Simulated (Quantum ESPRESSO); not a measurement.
The system is MnPt.

```
Pt Mn
1.0
     2.83000    0.00000    0.00000
     0.00000    2.83000    0.00000
     0.00000    0.00000    3.66000
Pt Mn
1 1
Direct
  0.50000 0.50000 0.50000
  0.00000 0.00000 0.00000
```

```yaml
Program: Quantum ESPRESSO 7.5
Task: single point
Functional: PBE
Potentials_or_basis: SSSP 1.3 efficiency PBE
Cutoff: 884 eV
Density_cutoff: 10612 eV
k_mesh: 9 × 9 × 7
Occupations: fermi-dirac, width 0.05 eV
Spin: collinear spin, ferromagnetic start
Starting_moments: "[0.0, 4.0] μB"
```

On this cell: pressure 4.2 GPa; largest force under 0.003 eV/Å; net moment 4.19 μB per cell; site moments Pt +0.37; Mn +3.75 μB; band gap on the k mesh none (metal or under the smearing width).

The same run follows on a disturbed copy (atoms moved at random, drawn with an rms of 0.05 Å):

```
Pt Mn
1.0
     2.83000    0.00000    0.00000
     0.00000    2.83000    0.00000
     0.00000    0.00000    3.66000
Pt Mn
1 1
Cartesian
  1.4439 1.4354 1.8402
  0.0088 0.0120 -0.0332
```

Task: What changes?

Result: The energy (extrapolated to zero smearing) moves by +4.1 meV/atom; pressure 4.4 GPa; largest force 0.350 eV/Å; net moment 4.19 μB per cell; site moments Pt +0.37; Mn +3.74 μB; band gap on the k mesh none (metal or under the smearing width).

Forces on the atoms (eV/Å):
```
Pt  -0.088 -0.037 -0.337
Mn   0.088  0.037  0.337
```

Stress tensor (GPa, compression positive):
```
6.09 0.01 0.10
0.01 6.10 0.04
0.10 0.04 1.12
```

Time and hardware: of two timed runs behind this (PBE single point; inputs of 2 atoms), the shorter needed 3.3 min of wall time and the longer 15 min, on 2 threads of Arm Neoverse V2. Launch command: `OMP_NUM_THREADS=2 pw.x -in pw.in > pw.out`. The hosts were shared, so the times are rough.
